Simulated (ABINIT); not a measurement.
# AgPd (R-3m) in ABINIT: equation of state

Aim: energy against volume of AgPd in PBE, for its equilibrium volume and stiffness.

Program: ABINIT 10.8.3 (patched build). These are calculated values, not measurements. Logs are shortened: lines on timing, memory, paths and dates and some standing lists are left out, and cuts for length are marked. The log counts tension as positive stress, the text compression.

### Step 1. The crystal as given

The structure is trigonal, space group R-3m (No. 166). Conventional cell: a = 2.824 Å, b = 2.824 Å, c = 13.903 Å, α = 90.00°, β = 90.00°, γ = 120.00°. Ag (site symmetry -3m) has 6 Ag at 2.82 Å and 6 Pd at 2.83 Å as nearest neighbours. Pd (site symmetry -3m) is surrounded by 6 Pd at 2.82 Å and 6 Ag at 2.83 Å.

The cell comes from a database or a generator and needn't be the stable form of this composition.

### Step 2. Equation of state, PBE

File run.abi:

```
# Datasets: one volume each
ndtset 7
getwfk -1
scalecart1 3*0.9795861087
scalecart2 3*0.9864848297
scalecart3 3*0.9932883884
scalecart4 3*1.0000000000
scalecart5 3*1.0066227096
scalecart6 3*1.0131594038
scalecart7 3*1.0196128224

# Pseudopotentials
pp_dirpath "./"
pseudos "Ag.GGA_PBE-JTH.xml, Pd.GGA_PBE-JTH.xml"

# Structure
acell 4.912775121 4.912775121 4.912775121 Angstrom
rprim
     0.2874022892     0.1659317890     0.9433273904
    -0.2874022892     0.1659317890     0.9433273904
     0.0000000000    -0.3318635781     0.9433273904
ntypat 2
znucl 47 46
natom 2
typat 1 2
xred
     0.0000000000     0.0000000000     0.0000000000
     0.5000000000     0.5000000000     0.5000000000

# Plane-wave basis
ecut 22.0
pawecutdg 44.0
pawxcdev 0

# k points
kptopt 1
ngkpt 11 11 11
nshiftk 1
shiftk 0.0 0.0 0.0

# Exchange and correlation
ixc 11

# Bands and occupations
nband 19
occopt 3
tsmear 0.00183747

# SCF cycle
nstep 100
tolvrs 1.0e-9

# Output
iomode 3
prtwf 1
prtden 0
prteig 0
prtebands 0
```

Potentials or basis: JTH PAW PBE v2.0.

Launch:

```sh
$ abinit run.abi > log 2>&1
```

run.abo:

```text
.Version 10.8.3 of ABINIT
 DATASET    1 : space group R-3 m (#166); Bravais hR (rhombohedral)
================================================================================
 Values of the parameters that define the memory need for DATASET  1.
     intxc =       0    ionmov =       0      iscf =      17    lmnmax =      18
     lnmax =       6     mgfft =      40  mpssoang =       3    mqgrid =    3001
     natom =       2  nloc_mem =       2    nspden =       1   nspinor =       1
    nsppol =       1      nsym =      12    n1xccc =       1    ntypat =       2
    occopt =       3   xclevel =       2
       mpw =        1029          nfft =       64000          nkpt =         146
 PAW method is used; the additional fine FFT grid is defined by:
   mgfftf=        60    nfftf =    216000
================================================================================
================================================================================
[... 71 lines left out ...]
 DATASET    7 : space group R-3 m (#166); Bravais hR (rhombohedral)
================================================================================
 Values of the parameters that define the memory need for DATASET  7.
     intxc =       0    ionmov =       0      iscf =      17    lmnmax =      18
     lnmax =       6     mgfft =      40  mpssoang =       3    mqgrid =    3001
     natom =       2  nloc_mem =       2    nspden =       1   nspinor =       1
    nsppol =       1      nsym =      12    n1xccc =       1    ntypat =       2
    occopt =       3   xclevel =       2
       mpw =        1146          nfft =       64000          nkpt =         146
 PAW method is used; the additional fine FFT grid is defined by:
   mgfftf=        60    nfftf =    216000
================================================================================
================================================================================

--------------------------------------------------------------------------------
------------- Echo of variables that govern the present computation ------------
--------------------------------------------------------------------------------
 -outvars: echo values of preprocessed input variables --------
            acell      9.2837994969E+00  9.2837994969E+00  9.2837994969E+00 Bohr
              amu      1.07868200E+02  1.06420000E+02
             ecut      2.20000000E+01 Hartree
           getwfk          -1
                       outvar_i_n : Printing only first  50 k-points.
              ixc          11
           jdtset        1    2    3    4    5    6    7
                       outvar_i_n : Printing only first  50 k-points.
         kptrlatt       11    0    0      0   11    0      0    0   11
          kptrlen1     5.75017781E+01
          kptrlen2     5.79067335E+01
          kptrlen3     5.83061029E+01
          kptrlen4     5.87000750E+01
          kptrlen5     5.90888286E+01
          kptrlen6     5.94725330E+01
          kptrlen7     5.98513492E+01
            natom           2
            nband          19
           ndtset           7
            ngfft          40      40      40
          ngfftdg          60      60      60
             nkpt         146
            nstep         100
             nsym          12
           ntypat           2
                       prtocc : prtvol=0, do not print more k-points.
           occopt           3
        pawecutdg      4.40000000E+01 Hartree
         pawxcdev           0
           prtden           0
        prtebands           0
           prteig           0
            rprim1     2.8153529011E-01  1.6254447550E-01  9.2407040759E-01
                      -2.8153529011E-01  1.6254447550E-01  9.2407040759E-01
                       0.0000000000E+00 -3.2508895109E-01  9.2407040759E-01
            rprim2     2.8351799832E-01  1.6368919261E-01  9.3057816007E-01
                      -2.8351799832E-01  1.6368919261E-01  9.3057816007E-01
                       0.0000000000E+00 -3.2737838533E-01  9.3057816007E-01
            rprim3     2.8547335666E-01  1.6481811928E-01  9.3699614334E-01
                      -2.8547335666E-01  1.6481811928E-01  9.3699614334E-01
                       0.0000000000E+00 -3.2963623866E-01  9.3699614334E-01
            rprim4     2.8740228920E-01  1.6593178900E-01  9.4332739040E-01
                      -2.8740228920E-01  1.6593178900E-01  9.4332739040E-01
                       0.0000000000E+00 -3.3186357810E-01  9.4332739040E-01
            rprim5     2.8930567110E-01  1.6703070705E-01  9.4957477376E-01
                      -2.8930567110E-01  1.6703070705E-01  9.4957477376E-01
                       0.0000000000E+00 -3.3406141420E-01  9.4957477376E-01
            rprim6     2.9118433198E-01  1.6811535241E-01  9.5574101645E-01
                      -2.9118433198E-01  1.6811535241E-01  9.5574101645E-01
                       0.0000000000E+00 -3.3623070493E-01  9.5574101645E-01
            rprim7     2.9303905926E-01  1.6918617971E-01  9.6182870297E-01
                      -2.9303905926E-01  1.6918617971E-01  9.6182870297E-01
                       0.0000000000E+00 -3.3837235952E-01  9.6182870297E-01
          spgroup         166
           tolvrs      1.00000000E-09
           tsmear      1.83747000E-03 Hartree
            typat      1  2
           useylm           1
                       outvars : Printing only first  50 k-points.
           xangst1     0.0000000000E+00  0.0000000000E+00  0.0000000000E+00
                       0.0000000000E+00 -2.4062430950E-10  6.8096251627E+00
           xangst2     0.0000000000E+00  0.0000000000E+00  0.0000000000E+00
                       3.7137598263E-17 -2.4231855562E-10  6.8575818494E+00
           xangst3     0.0000000000E+00  0.0000000000E+00  0.0000000000E+00
                       0.0000000000E+00 -2.4399024156E-10  6.9048770122E+00
           xangst4     0.0000000000E+00  0.0000000000E+00  0.0000000000E+00
                       0.0000000000E+00 -2.4563859881E-10  6.9515330018E+00
           xangst5     0.0000000000E+00  0.0000000000E+00  0.0000000000E+00
                       3.8603294940E-17 -2.4726560679E-10  6.9975709861E+00
           xangst6     0.0000000000E+00  0.0000000000E+00  0.0000000000E+00
                       0.0000000000E+00 -2.4887153169E-10  7.0430110316E+00
           xangst7     0.0000000000E+00  0.0000000000E+00  0.0000000000E+00
                       0.0000000000E+00 -2.5045643605E-10  7.0878721839E+00
            xcart1     0.0000000000E+00  0.0000000000E+00  0.0000000000E+00
                       0.0000000000E+00 -4.5471404420E-10  1.2868326578E+01
            xcart2     0.0000000000E+00  0.0000000000E+00  0.0000000000E+00
                       7.0179889691E-17 -4.5791570535E-10  1.2958951581E+01
            xcart3     0.0000000000E+00  0.0000000000E+00  0.0000000000E+00
                       0.0000000000E+00 -4.6107473395E-10  1.3048326486E+01
            xcart4     0.0000000000E+00  0.0000000000E+00  0.0000000000E+00
                       0.0000000000E+00 -4.6418967770E-10  1.3136493529E+01
            xcart5     0.0000000000E+00  0.0000000000E+00  0.0000000000E+00
                       7.2949654995E-17 -4.6726427720E-10  1.3223492710E+01
            xcart6     0.0000000000E+00  0.0000000000E+00  0.0000000000E+00
                       0.0000000000E+00 -4.7029903544E-10  1.3309361951E+01
            xcart7     0.0000000000E+00  0.0000000000E+00  0.0000000000E+00
                       0.0000000000E+00 -4.7329407060E-10  1.3394137243E+01
             xred      0.0000000000E+00  0.0000000000E+00  0.0000000000E+00
                       5.0000000000E-01  5.0000000000E-01  5.0000000000E-01
            znucl       47.00000   46.00000

================================================================================

 chkinp: Checking input parameters for consistency, jdtset=   1.

 chkinp: Checking input parameters for consistency, jdtset=   2.

 chkinp: Checking input parameters for consistency, jdtset=   3.

 chkinp: Checking input parameters for consistency, jdtset=   4.
[... 31 lines left out ...]
 getcut: wavevector=  0.0000  0.0000  0.0000  ngfft=  40  40  40
         ecut(hartree)=     22.000   => boxcut(ratio)=   2.08422

 Fine grid specifications (used for densities):

 getcut: wavevector=  0.0000  0.0000  0.0000  ngfft=  60  60  60
         ecut(hartree)=     44.000   => boxcut(ratio)=   2.20950

 getcut : COMMENT -
  Note that boxcut > 2.2 ; recall that boxcut=Gcut(box)/Gcut(sphere) = 2
  is sufficient for exact treatment of convolution.
  Such a large boxcut is a waste : you could raise ecut
  e.g. ecut=   53.700676 Hartrees makes boxcut=2

--- Pseudopotential description ------------------------------------------------
- pspini: atom type   1  psp file is ./Ag.GGA_PBE-JTH.xml
 Pseudopotential format is: paw10
 basis_size (lnmax)=  6 (lmn_size= 18), orbitals=   0   0   1   1   2   2
 Spheres core radius: rc_sph= 2.51516130
 Shapefunction is BESSEL type: shapef(r,l)=aa(1,l)*jl(q(1,l)*r)+aa(2,l)*jl(q(2,l)*r)
 Radius for shape functions =  2.20290272
 Compensation charge density is not taken into account in XC energy/potential

- pspini: atom type   2  psp file is ./Pd.GGA_PBE-JTH.xml
 Pseudopotential format is: paw10
 basis_size (lnmax)=  6 (lmn_size= 18), orbitals=   0   0   1   1   2   2
 Spheres core radius: rc_sph= 2.51164926
 Shapefunction is SIN type: shapef(r)=[sin(pi*r/rshp)/(pi*r/rshp)]**2
 Radius for shape functions =  2.51164926
 Compensation charge density is not taken into account in XC energy/potential

   2.49327869E+03                                ecore*ucvol(ha*bohr**3)
--------------------------------------------------------------------------------

================================================================================

--- !BeginCycle
iteration_state: {dtset: 1, }
solver: {iscf: 17, nstep: 100, nline: 4, wfoptalg: 10, }
tolerances: {tolvrs: 1.00E-09, }
...

     iter   Etot(hartree)      deltaE(h)  residm     nres2
 ETOT  1  -158.15423349206    -1.582E+02 6.771E+01 4.264E+02
 ETOT  2  -167.17929451438    -9.025E+00 1.634E-01 2.664E+02
 ETOT  3  -167.05321281188     1.261E-01 8.064E-02 4.448E+01
 ETOT  4  -167.05135311651     1.860E-03 5.137E-02 2.525E+01
 ETOT  5  -167.04806553979     3.288E-03 1.535E-02 1.618E+01
 ETOT  6  -167.04165300215     6.413E-03 3.288E-03 1.707E+00
 ETOT  7  -167.04131085141     3.422E-04 2.019E-03 5.297E-01
 ETOT  8  -167.04127739625     3.346E-05 1.371E-03 4.299E-01
 ETOT  9  -167.04105671144     2.207E-04 7.068E-04 4.257E-02
 ETOT 10  -167.04104881240     7.899E-06 7.804E-04 5.504E-04
 ETOT 11  -167.04105249376    -3.681E-06 6.832E-04 1.003E-03
[... 1309 lines left out ...]
 Cartesian components of stress tensor (hartree/bohr^3)
  sigma(1 1)=  1.29489385E-04  sigma(3 2)=  1.68552932E-12
  sigma(2 2)=  1.29489386E-04  sigma(3 1)=  0.00000000E+00
  sigma(3 3)=  1.34694903E-04  sigma(2 1)=  0.00000000E+00

-Cartesian components of stress tensor (GPa)         [Pressure= -3.8608E+00 GPa]
- sigma(1 1)=  3.80970924E+00  sigma(3 2)=  4.95899848E-08
- sigma(2 2)=  3.80970927E+00  sigma(3 1)=  0.00000000E+00
- sigma(3 3)=  3.96286087E+00  sigma(2 1)=  0.00000000E+00

== END DATASET(S) ==============================================================
================================================================================

 -outvars: echo values of variables after computation  --------
            acell      9.2837994969E+00  9.2837994969E+00  9.2837994969E+00 Bohr
           etotal1    -1.6704105219E+02
           etotal2    -1.6704283903E+02
           etotal3    -1.6704406917E+02
           etotal4    -1.6704480883E+02
           etotal5    -1.6704511945E+02
           etotal6    -1.6704505214E+02
           etotal7    -1.6704465357E+02
            fcart1    -0.0000000000E+00 -0.0000000000E+00 -0.0000000000E+00
                      -0.0000000000E+00 -0.0000000000E+00 -0.0000000000E+00
            fcart2    -0.0000000000E+00 -0.0000000000E+00 -0.0000000000E+00
                      -0.0000000000E+00 -0.0000000000E+00 -0.0000000000E+00
            fcart3    -0.0000000000E+00 -0.0000000000E+00 -0.0000000000E+00
                      -0.0000000000E+00 -0.0000000000E+00 -0.0000000000E+00
            fcart4    -0.0000000000E+00 -0.0000000000E+00 -0.0000000000E+00
                      -0.0000000000E+00 -0.0000000000E+00 -0.0000000000E+00
            fcart5    -0.0000000000E+00 -0.0000000000E+00 -0.0000000000E+00
                      -0.0000000000E+00 -0.0000000000E+00 -0.0000000000E+00
            fcart6    -0.0000000000E+00 -0.0000000000E+00 -0.0000000000E+00
                      -0.0000000000E+00 -0.0000000000E+00 -0.0000000000E+00
            fcart7    -0.0000000000E+00 -0.0000000000E+00 -0.0000000000E+00
                      -0.0000000000E+00 -0.0000000000E+00 -0.0000000000E+00
            rprim1     2.8153529011E-01  1.6254447550E-01  9.2407040759E-01
[... 30 lines left out ...]
           strten6     5.7967910520E-05  5.7967911714E-05  6.3235608997E-05
                       1.7482675047E-12  0.0000000000E+00  0.0000000000E+00
           strten7     1.2948938500E-04  1.2948938615E-04  1.3469490324E-04
                       1.6855293250E-12  0.0000000000E+00  0.0000000000E+00
           xangst1     0.0000000000E+00  0.0000000000E+00  0.0000000000E+00
                       0.0000000000E+00 -2.4062430950E-10  6.8096251627E+00
           xangst2     0.0000000000E+00  0.0000000000E+00  0.0000000000E+00
                       3.7137598263E-17 -2.4231855562E-10  6.8575818494E+00
           xangst3     0.0000000000E+00  0.0000000000E+00  0.0000000000E+00
                       0.0000000000E+00 -2.4399024156E-10  6.9048770122E+00
           xangst4     0.0000000000E+00  0.0000000000E+00  0.0000000000E+00
                       0.0000000000E+00 -2.4563859881E-10  6.9515330018E+00
           xangst5     0.0000000000E+00  0.0000000000E+00  0.0000000000E+00
                       3.8603294940E-17 -2.4726560679E-10  6.9975709861E+00
           xangst6     0.0000000000E+00  0.0000000000E+00  0.0000000000E+00
                       0.0000000000E+00 -2.4887153169E-10  7.0430110316E+00
           xangst7     0.0000000000E+00  0.0000000000E+00  0.0000000000E+00
                       0.0000000000E+00 -2.5045643605E-10  7.0878721839E+00
             xred      0.0000000000E+00  0.0000000000E+00  0.0000000000E+00
                       5.0000000000E-01  5.0000000000E-01  5.0000000000E-01
 Calculation completed.
```

It took 37 min on 1 thread of Arm Neoverse V1, shared host; peak memory 0.35 GiB.

What came out:

| Item | Value |
| --- | --- |
| Equilibrium volume | 16.42 Å³/atom |
| Bulk modulus at fixed shape and positions | 127 GPa |
| Pressure derivative of the bulk modulus | 5.7 |

Energy against volume, from the lowest point:
```
volume (Å³/atom)  energy (meV/atom)
          15.042              55.34
          15.362              31.03
          15.682              14.29
          16.002               4.23
          16.322               0.00
          16.642               0.92
          16.963               6.34
```

Caveat: pressures at fixed basis lie under the slope of the energies; the cell was scaled at fixed shape and fractional positions, which overstates the stiffness of a crystal with free parameters, most of all of layers and chains.
